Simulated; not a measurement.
Pt:

```
CELL_PARAMETERS angstrom
2.76067 0.00000 0.00000
-1.38033 2.39081 0.00000
0.00000 0.00000 4.79213
ATOMIC_POSITIONS crystal
Pt 0.33333 0.66667 0.25000
Pt 0.66667 0.33333 0.75000
```

This isn't the form of Pt at room conditions, which is fcc.

Base run:

| Property | Result |
| --- | --- |
| Program | unnamed code |
| Functional | r2SCAN |
| Potentials or basis | all-electron LAPW, scalar-relativistic |
| Cutoff | 273 eV |
| Density cutoff | 1093 eV |
| Basis error allowed | 0.001 eV/atom |
| k mesh | 11 × 11 × 6 |
| Occupations | fermi-dirac, width 0.05 eV |
| Spin | no spin polarisation |

Its results: pressure -6.2 GPa.

Question: The run is repeated on the same cell with these changes: functional from r2SCAN to LDA. What comes out?

Answer: Pressure -15.6 GPa.

Not every run made on this cell is shown here.

Wall-clock times with 2 atoms in the input: LDA band structure, 49 s; r2SCAN band structure, 61 s. They ran on one thread of Arm Neoverse V1. Each time covers all that its run computed. The hosts were shared, and the program was a development build.
